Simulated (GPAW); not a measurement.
# TaS2 (P-3m1) in GPAW: a series of runs

One crystal, TaS2, is run at these levels: vdW-DF-cx, AM05, GLLB-SC, RPBE, TASK; tasks: band structure.

Program: GPAW 26.7.0. These are calculated values, not measurements. Logs are shortened: lines on timing, memory, paths and dates and some standing lists are left out, and cuts for length are marked. The log counts tension as positive stress, the text compression.

### Step 1. The crystal as given

The structure is trigonal, space group P-3m1 (No. 164). Conventional cell: a = 3.350 Å, b = 3.350 Å, c = 5.860 Å, α = 90.00°, β = 90.00°, γ = 120.00°. Ta (site symmetry -3m) is surrounded by 6 S at 2.43 Å. S (site symmetry 3m) is surrounded by 3 Ta at 2.43 Å.

### Step 2. Band structure, vdW-DF-cx, spin-orbit coupling, no magnetisation

File run.py:

```python
import numpy as np
from ase import Atoms
from ase.dft.bandgap import bandgap
from ase.io import write
from gpaw import GPAW, PW
from gpaw.spinorbit import soc_eigenstates

atoms = Atoms(['Ta', 'S', 'S'],
              cell=[[3.35, 0.0, 0.0],
                    [-1.675, 2.9011851027, 0.0],
                    [0.0, 0.0, 5.86]],
              scaled_positions=[[0.0, 0.0, 0.0],
                                [0.6666666667, 0.3333333333, 0.75],
                                [0.3333333333, 0.6666666667, 0.25]],
              pbc=True)

calc = GPAW(mode=PW(600),
            xc={'name': 'vdW-DF-cx', 'backend': 'libvdwxc'},
            kpts={'size': (7, 7, 4), 'gamma': True},
            occupations={'name': 'fermi-dirac', 'width': 0.05},
            nbands=25,
            convergence={'density': 1e-05, 'energy': 1e-05},
            maxiter=150,
            txt='gpaw.txt')
atoms.calc = calc
energy = atoms.get_potential_energy()
forces = atoms.get_forces()
calc.write('gs.gpw')
write('result.traj', atoms)
print(f'Energy: {energy:.6f} eV')
print('Forces (eV/A):')
print(forces.round(4))
print('Fermi level:', round(calc.get_fermi_level(), 4), 'eV')
print(f'Gap: {bandgap(calc)[0]:.4f} eV, direct: {bandgap(calc, direct=True)[0]:.4f} eV')

path = atoms.cell.bandpath('GMKGALHA,LM,KH', npoints=60, eps=1e-4)
bs_calc = calc.fixed_density(kpts=path, symmetry='off', nbands=39,
                             convergence={'bands': 'CBM+6.0', 'eigenstates': 1e-6}, txt='bands.txt')
bs = bs_calc.band_structure()
bs.write('bs.json')
print(f'Gap on the path: {bandgap(bs_calc)[0]:.4f} eV')

soc = soc_eigenstates(bs_calc, theta=0, phi=0)
np.savetxt('soc_bands.dat', soc.eigenvalues(), fmt='%.4f')
mesh = soc_eigenstates('gs.gpw', theta=0, phi=0)
np.savetxt('soc_mesh.dat', mesh.eigenvalues(), fmt='%.4f')
print('Fermi level with spin-orbit coupling:', round(mesh.fermi_level, 4), 'eV')
```

Potentials or basis: GPAW PAW data sets (gpaw-data 1.2.1), pw.

Run with:

```console
OMP_NUM_THREADS=1 python run.py
```

gpaw.txt:

```text
__  _  _
 | _ |_)|_||  |
 |__||  | ||/\| - 26.7.0

Input parameters:
  mode=PW(ecut=600.0),
  convergence={'density': 1e-05, 'energy': 1e-05},
  kpts=MonkhorstPack(size=(7, 7, 4), gamma=True),
  maxiter=150,
  nbands=25,
  occupations=Occupations(name='fermi-dirac', width=0.05),
  xc=XC(name='vdW-DF-cx', backend='libvdwxc')

Diagonalizing LCAO Hamiltonian
Converting LCAO to pw mode

            S

         S

       Ta

Atoms  # Å, Bohr magnetons
|   | symbol |         x |        y |        z |    initial magnetic moments |
|---|--------|-----------|----------|----------|-----------------------------|
| 0 |     Ta |  0.000000 | 0.000000 | 0.000000 | ( 0.0000,  0.0000,  0.0000) |
| 1 |      S |  1.675000 | 0.967062 | 4.395000 | ( 0.0000,  0.0000,  0.0000) |
| 2 |      S | -0.000000 | 1.934123 | 1.465000 | ( 0.0000,  0.0000,  0.0000) |

Unit cell  # Å
| periodic |         x |        y |        z |  lengths |     angles |
|----------|-----------|----------|----------|----------|------------|
|      yes |  3.350000 | 0.000000 | 0.000000 | 3.350000 |  90.000000 |
|      yes | -1.675000 | 2.901185 | 0.000000 | 3.350000 |  90.000000 |
|      yes |  0.000000 | 0.000000 | 5.860000 | 5.860000 | 120.000000 |

Number of symmetries: 12
Symmetry operations  # r_c * U_cc + t_c -> r_c
|    | kind |            matrix            |
|----|------|------------------------------|
|  0 |  σ   |  1, 1, 0,  0,-1, 0,  0, 0, 1 |
|  1 |  S6  |  1, 1, 0, -1, 0, 0,  0, 0,-1 |
|  2 |  E   |  1, 0, 0,  0, 1, 0,  0, 0, 1 |
|  3 |  C2  |  1, 0, 0, -1,-1, 0,  0, 0,-1 |
|  4 |  C2  |  0, 1, 0,  1, 0, 0,  0, 0,-1 |
|  5 |  C3  |  0, 1, 0, -1,-1, 0,  0, 0, 1 |
|  6 |  S6  |  0,-1, 0,  1, 1, 0,  0, 0,-1 |
|  7 |  σ   |  0,-1, 0, -1, 0, 0,  0, 0, 1 |
|  8 |  σ   | -1, 0, 0,  1, 1, 0,  0, 0, 1 |
|  9 |  i   | -1, 0, 0,  0,-1, 0,  0, 0,-1 |
| 10 |  C3  | -1,-1, 0,  1, 0, 0,  0, 0, 1 |
| 11 |  C2  | -1,-1, 0,  0, 1, 0,  0, 0,-1 |

BZ-sampling:
  Number of BZ points: 196
  Number of IBZ points: 28

  Monkhorst-Pack size: [7, 7, 4]
  Monkhorst-Pack shift: [0.0, 0.0, 0.125]

K-points  # in reciprocal-cell coordinates
|     |                                coordinates |     weight |
|-----|--------------------------------------------|------------|
|   0 | (  0.00000000,   0.00000000,   0.00000000) | 0.00510204 |
|   1 | (  0.00000000,   0.00000000,   0.25000000) | 0.01020408 |
|   2 | (  0.00000000,   0.00000000,   0.50000000) | 0.00510204 |
|   3 | (  0.14285714,   0.00000000,  -0.25000000) | 0.03061224 |
|   4 | (  0.14285714,   0.00000000,   0.00000000) | 0.03061224 |
|   5 | (  0.14285714,   0.00000000,   0.25000000) | 0.03061224 |
|   6 | (  0.14285714,   0.00000000,   0.50000000) | 0.03061224 |
|   7 | (  0.28571429,  -0.14285714,   0.00000000) | 0.03061224 |
|   8 | (  0.28571429,  -0.14285714,   0.25000000) | 0.06122449 |
|   9 | (  0.28571429,  -0.14285714,   0.50000000) | 0.03061224 |
| ... |                                            |            |
|  27 | (  0.42857143,   0.42857143,   0.50000000) | 0.03061224 |

Plane wave coefficients: 1931
Cutoff: 600.0 eV

Spin-components: 1 (collinear spins)
Bands:           25
Projectors:      16
Spin-degeneracy: 2
Datatype:        complex128

Parallelization:
  kpt:    1
  domain: 1
  band:   1

Density:
  Valence electrons: 25.0
  Components: 1
  Grid points: [20 20 35]
  Charge: 0.0  # |e|

Potential:
  Grid points: [20 20 35]

species:
  Ta:
    name:    Tantalum
    Z:       73.0
    valence: 13
    core:    60
    charge:  0.0  # [|e|]
    compensation charges:
      type: gauss
      rc: 0.42  # [Å]
      lmax: 2
    cutoffs:
      filter: 2.36  # [Å]
      core: 3.45  # [Å]
    projectors
    | kind |    occ | energy [eV] | rcut [Å] |
    |------|--------|-------------|----------|
    |   5s |  2.000 |     -72.790 |    1.365 |
    |   6s |  2.000 |      -5.429 |    1.365 |
    |   5p |  6.000 |     -39.427 |    1.349 |
    |   6p |  0.000 |      -1.396 |    1.349 |
    |   5d |  3.000 |      -3.603 |    1.307 |
    |    d |        |      23.609 |    1.307 |

    Using partial waves for Ta as LCAO basis

  S:
    name:    Sulfur
    Z:       16.0
    valence: 6
    core:    10
    charge:  0.0  # [|e|]
    compensation charges:
      type: gauss
      rc: 0.24  # [Å]
      lmax: 2
    cutoffs:
      filter: 1.77  # [Å]
      core: 1.66  # [Å]
    projectors
    | kind |    occ | energy [eV] | rcut [Å] |
    |------|--------|-------------|----------|
    |   3s |  2.000 |     -17.254 |    0.974 |
    |   3p |  4.000 |      -7.008 |    0.979 |
    |    s |        |       9.957 |    0.974 |
    |    p |        |      20.203 |    0.979 |
    |    d |        |       0.000 |    0.900 |

    Using partial waves for S as LCAO basis

Reference energy: -445887.681196  # eV

eigensolver:
  PPCG
  Converge bands: occupied
  niter=2

density mixing:
  MSR1-Mixer
  Pratt-step length: 0.05
  Maximum mixing coefficient: 0.75
  Old densities: 10
  SVD Regularization: 0.005
  Good broyden scale: 1.0
  Trust region scale: 1.0
  Backstep threshold: 4.0
  History deletion threshold: 6.0
  Fourier metric: weight=20.0, sigma=0.015

occupation numbers:
  Fermi-Dirac:
    width: 0.0500  # eV

poisson solver:
  ecut: 4800.0  # eV

xc functional:
  name: vdW-DF-cx with libvdwxc
  Mode: serial
  Semilocal: GGA_X_LV_RPW86+LDA_C_PW with 2 nearest neighbor stencil
  Local blocksize: 40 x 40 x 70
  PAW datasets: PBE

convergence criteria:
- Maximum integral of absolute [dens]ity change: 1e-05 electrons / valence electron
- Maximum [total energy] change in last 3 cyles: 1e-05 eV / valence electron
- Maximum integral of absolute [eigenst]ate change: 4e-08 eV^2 / valence electron
maximum number of iterations: 150

SCF iterations
|iter     | |      energy | eigst |  dens |
|---------|-|-------------|-------|-------|
|iter:   1| |   89.738199 | +0.23 |       |
|iter:   2| |   89.820305 | -1.76 | -1.14 |
|iter:   3| |   90.145080 | -1.58 | -1.18 |
|iter:   4| |   90.156522 | -2.62 | -1.62 |
|iter:   5| |   90.166983 | -3.35 | -1.84 |
|iter:   6| |   90.166613 | -3.80 | -2.13 |
|iter:   7| |   90.166605 | -5.58 | -3.19 |
|iter:   8| |   90.166603c| -6.84 | -3.74 |
|iter:   9| |   90.166603c| -8.07c| -4.50 |
|iter:  10| |   90.166603c| -8.77c| -5.31c|

Converged in 10 steps
Energy contributions relative to reference atoms: (reference = -445887.681196)

Energy contributions:
  Kinetic:          32.396183
  Coulomb:         -32.491970
  Zero:             -0.176851
  External:          0.000000
  Xc:               90.450247
  Entropy:          -0.022011
  Spinorbit:         0.000000
  ----------------------------
  Free energy:      90.155597
  Extrapolated:     90.166603

dipole moment: (-6.006128, -10.402919, -21.012484)  # |e|*Ang

Fermi level: 7.984
Eigenvalues  # (at kpt = [0.000, 0.000, 0.000])
| band index |      eig [eV] | occ [0-2] |
|------------|---------------|-----------|
|          0 |       -60.719 |     2.000 |
|        ... |               |           |
|          6 |         1.003 |     2.000 |
|          7 |         3.730 |     2.000 |
|          8 |         3.730 |     2.000 |
|          9 |         6.634 |     2.000 |
|         10 |         7.186 |     2.000 |
|         11 |         7.186 |     2.000 |
[... 8 lines left out ...]
|         20 |        16.872 |     0.000 |
|         21 |        19.435 |     0.000 |
|        ... |               |           |
|         24 |        21.802 |     0.000 |

No gap
No difference between direct/indirect transitions

Forces  # eV/Ang
|        x |       y |        z |
|----------|---------|----------|
|  0.00000 | 0.00000 |  0.00000 |  # Ta   0
|  0.00000 | 0.00000 | -1.33931 |  # S    1
| -0.00000 | 0.00000 |  1.33931 |  # S    2

# Writing to gs.gpw (mode='')
```

It took 49 s on 1 thread of Arm Neoverse V2, shared host; peak memory 0.35 GiB.

What came out:

* Free energy: 90.1556 eV
* Largest force: 1.339 eV/Å
* Band gap along the path: none (metal or under the smearing width)

Forces in eV/Å, atoms in the order of the input:
```
Ta   0.000  0.000  0.000
S    0.000  0.000 -1.339
S    0.000  0.000  1.339
```

Levels at the corners of the path, in eV from the Fermi level:
```tsv
point	band 22	band 23	band 24	band 25	band 26	band 27
Γ	-0.84	-0.69	-0.69	-0.13	-0.13	0.00
M	-3.44	-2.21	-2.21	-0.80	-0.80	2.31
K	-3.73	-3.10	-3.10	1.10	1.10	1.94
Γ	-0.84	-0.69	-0.69	-0.13	-0.13	0.00
A	-1.00	-0.84	-0.84	-0.06	-0.06	-0.03
L	-2.29	-1.87	-1.87	-1.26	-1.26	2.30
H	-3.52	-3.51	-3.51	1.15	1.15	1.29
A	-1.00	-0.84	-0.84	-0.06	-0.06	-0.03
L	-2.29	-1.87	-1.87	-1.26	-1.26	2.30
M	-3.44	-2.21	-2.21	-0.80	-0.80	2.31
K	-3.73	-3.10	-3.10	1.10	1.10	1.94
H	-3.52	-3.51	-3.51	1.15	1.15	1.29
```

Caveat: spin-orbit coupling was added after a scalar SCF, so levels and gaps hold it while energy, forces, pressure and moments don't; this program's spin-orbit splittings come out too wide for heavy elements; the PAW data sets were made with another functional, which shifts forces and pressure a little.

### Step 3. Band structure, AM05, spin-orbit coupling, no magnetisation

run.py, as its differences from that of step 2:

```diff
@@ -4,4 +4,7 @@
 from ase.io import write
-from gpaw import GPAW, PW
+from ase.units import GPa
+from gpaw import GPAW, PW, setup_paths
 from gpaw.spinorbit import soc_eigenstates
+
+setup_paths.insert(0, '.')
 
@@ -17,3 +20,3 @@
 calc = GPAW(mode=PW(600),
-            xc={'name': 'vdW-DF-cx', 'backend': 'libvdwxc'},
+            xc='AM05',
             kpts={'size': (7, 7, 4), 'gamma': True},
@@ -27,2 +30,3 @@
 forces = atoms.get_forces()
+stress = atoms.get_stress()
 calc.write('gs.gpw')
@@ -32,2 +36,3 @@
 print(forces.round(4))
+print('Stress (GPa):', (stress / GPa).round(3))
 print('Fermi level:', round(calc.get_fermi_level(), 4), 'eV')
@@ -42,5 +47,5 @@
 
-soc = soc_eigenstates(bs_calc, theta=0, phi=0)
+soc = soc_eigenstates(bs_calc, theta=54.7, phi=45)
 np.savetxt('soc_bands.dat', soc.eigenvalues(), fmt='%.4f')
-mesh = soc_eigenstates('gs.gpw', theta=0, phi=0)
+mesh = soc_eigenstates('gs.gpw', theta=54.7, phi=45)
 np.savetxt('soc_mesh.dat', mesh.eigenvalues(), fmt='%.4f')
```

Potentials or basis: PAW data sets generated in the run's folder for this functional, pw.

Run with:

```console
gpaw-setup -f AM05 S Ta
OMP_NUM_THREADS=1 python run.py
```

Wall time 52 s (1 thread of Arm Neoverse V2, shared host); peak memory 0.33 GiB.

It converged, with:

* Free energy: -21.7971 eV
* Pressure: 4.6 GPa
* Largest force: 0.908 eV/Å
* Band gap along the path: none (metal or under the smearing width)

Forces on the atoms (eV/Å):
```
Ta   0.000  0.000  0.000
S    0.000  0.000 -0.908
S    0.000  0.000  0.908
```

Stress tensor (GPa, compression positive):
```
2.82 0.00 0.00
0.00 2.82 0.00
0.00 0.00 8.22
```

Levels at the corners of the path, in eV from the Fermi level:
```csv
point,band 21,band 22,band 23,band 24,band 25,band 26,band 27,band 28
Γ,-0.82,-0.82,-0.67,-0.67,-0.12,-0.12,0.01,0.01
M,-3.42,-3.42,-2.19,-2.19,-0.82,-0.82,2.35,2.35
K,-3.73,-3.73,-3.09,-3.09,1.10,1.10,1.97,1.97
Γ,-0.82,-0.82,-0.67,-0.67,-0.12,-0.12,0.01,0.01
A,-0.97,-0.97,-0.81,-0.81,-0.06,-0.06,-0.02,-0.02
L,-2.28,-2.28,-1.85,-1.85,-1.27,-1.27,2.35,2.35
H,-3.52,-3.52,-3.51,-3.51,1.16,1.16,1.31,1.31
A,-0.97,-0.97,-0.81,-0.81,-0.06,-0.06,-0.02,-0.02
L,-2.28,-2.28,-1.85,-1.85,-1.27,-1.27,2.35,2.35
M,-3.42,-3.42,-2.19,-2.19,-0.82,-0.82,2.35,2.35
K,-3.73,-3.73,-3.09,-3.09,1.10,1.10,1.97,1.97
H,-3.52,-3.52,-3.51,-3.51,1.16,1.16,1.31,1.31
```

Caveat: spin-orbit coupling was added after a scalar SCF, so levels and gaps hold it while energy, forces, pressure and moments don't; this program's spin-orbit splittings come out too wide for heavy elements; this functional lacks dispersion, which binds the layers, so the pressure and a relaxed spacing across them are unreliable.

### Step 4. Band structure, GLLB-SC

File run.py:

```python
from ase.dft.bandgap import bandgap
from ase.io import read, write
from gpaw import GPAW, PW

atoms = read('TaS2.xyz')

calc = GPAW(mode=PW(600),
            xc='GLLBSC',
            kpts={'size': (7, 7, 4), 'gamma': True},
            occupations={'name': 'fermi-dirac', 'width': 0.05},
            nbands=25,
            convergence={'density': 1e-05, 'energy': 1e-05},
            maxiter=150,
            txt='gpaw.txt')
atoms.calc = calc
energy = atoms.get_potential_energy()
calc.write('gs.gpw')
write('result.traj', atoms)
print('Fermi level:', round(calc.get_fermi_level(), 4), 'eV')
print(f'Gap: {bandgap(calc)[0]:.4f} eV, direct: {bandgap(calc, direct=True)[0]:.4f} eV')

path = atoms.cell.bandpath('GMKGALHA,LM,KH', npoints=60, eps=1e-4)
bs_calc = calc.fixed_density(kpts=path, symmetry='off', nbands=39,
                             convergence={'bands': 'CBM+6.0', 'eigenstates': 1e-6}, txt='bands.txt')
bs = bs_calc.band_structure()
bs.write('bs.json')
print(f'Gap on the path: {bandgap(bs_calc)[0]:.4f} eV')

homo, lumo = bs_calc.get_homo_lumo()
response = calc.hamiltonian.xc.response
dxc_pot = response.calculate_discontinuity_potential(homo, lumo)
ks_gap, dxc = bs_calc.hamiltonian.xc.response.calculate_discontinuity(dxc_pot)
print(f'Kohn-Sham gap {ks_gap:.4f} eV, discontinuity {dxc:.4f} eV, gap {ks_gap + dxc:.4f} eV')
```

File TaS2.xyz:

```xyz
3
Lattice="3.3500000000 0.0000000000 0.0000000000 -1.6750000000 2.9011851027 0.0000000000 0.0000000000 0.0000000000 5.8600000000" Properties=species:S:1:pos:R:3 pbc="T T T"
Ta     0.0000000000      0.0000000000      0.0000000000
S      1.6750000002      0.9670617008      4.3950000000
S     -0.0000000002      1.9341234019      1.4650000000
```

Potentials or basis: the program's PAW data sets (release 1.2.1) made for this functional, pw.

Run with:

```console
OMP_NUM_THREADS=1 python run.py
```

It took 55 s on 1 thread of Arm Neoverse V2, shared host; peak memory 0.3 GiB.

Results (log left out):

```yaml
Band_gap_along_the_path: none (metal or under the smearing width)
```

Levels at the corners of the path, in eV from the Fermi level:
```tsv
point	band 10	band 11	band 12	band 13	band 14	band 15
Γ	-1.55	-0.99	-0.99	0.03	0.03	0.27
M	-4.23	-3.65	-2.47	-0.86	2.50	3.03
K	-3.96	-3.96	-3.40	1.20	2.11	2.11
Γ	-1.55	-0.99	-0.99	0.03	0.03	0.27
A	-3.71	-1.12	-1.12	0.00	0.00	1.18
L	-4.36	-2.46	-2.20	-1.26	2.49	3.03
H	-3.97	-3.70	-3.70	1.29	1.48	1.48
A	-3.71	-1.12	-1.12	0.00	0.00	1.18
L	-4.36	-2.46	-2.20	-1.26	2.49	3.03
M	-4.23	-3.65	-2.47	-0.86	2.50	3.03
K	-3.96	-3.96	-3.40	1.20	2.11	2.11
H	-3.97	-3.70	-3.70	1.29	1.48	1.48
```

Caveat: a model potential gives levels but no total energy; spin-orbit coupling is left out, which moves the levels of the heavy elements.

[end of part 1 of 2]
